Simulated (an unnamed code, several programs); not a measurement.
A 12-atom cell of TaNO started from a crystallographic database, relaxed with r2SCAN in the unnamed code (plane waves, PAW): the symmetry is P2_1/c (No. 14, monoclinic); a = 4.971 Å, b = 5.035 Å, c = 5.186 Å, β = 99.6° in the conventional setting, 10.66 Å³ an atom. Ta is surrounded by 3 O at 2.01–2.16 Å and 4 N at 2.05–2.17 Å; N is surrounded by 4 Ta at 2.05–2.17 Å; O is surrounded by 3 Ta at 2.01–2.16 Å. The cell was then scaled with its shape and fractional coordinates held, which makes it stiffer than a relaxed compression. (Simulation; spin polarisation is off.)

| V (Å³/atom) | E (meV/atom) |
| --- | --- |
| 10.025 | 42.96 |
| 10.664 | 0.00 |
| 10.984 | 9.14 |
| 11.304 | 34.80 |

**Question.** Pass a cubic E = c₀ + c₁u + c₂u² + c₃u³, with u = V − 10.744 Å³, through these points.

**Answer.** c₀ = 0.57, c₁ = +14.598, c₂ = 91.486, c₃ = -15.0304 (meV and Å³).

**Question.** Where is the minimum, and what bulk modulus follows?

**Answer.** dE/du = 0 at u = -0.078, so V₀ = 10.67 Å³. B = V₀ d²E/dV² = 10.67 × (2c₂ + 6c₃u) = 10.67 × 190.031 = 2027 meV/Å³, and 1 meV/Å³ is 0.16022 GPa: 325 GPa. A third-order Birch-Murnaghan fit to all five points gives 10.66 Å³ and 322 GPa.

**Question.** Predict the energy and the pressure at the withheld volume, 10.344 Å³.

**Answer.** With u = -0.400: E ≈ 10.33 meV and P = −dE/dV ≈ +10.54 GPa. The run gives 10.19 meV and, from its stress, +10.46 GPa.

Run times: 5 of the runs behind this (r2SCAN single point; inputs of 12 atoms) took 17 to 19 s of wall time each (median 18 s), on 2 threads of Arm Neoverse V1. Launch command: `dft run input.yaml --threads 2 --pin off --max-ram 3686MiB --backend cpu --events-out ev --progress --plain --runs-dir out`. The hosts were shared with other jobs. The unnamed code was a development build.
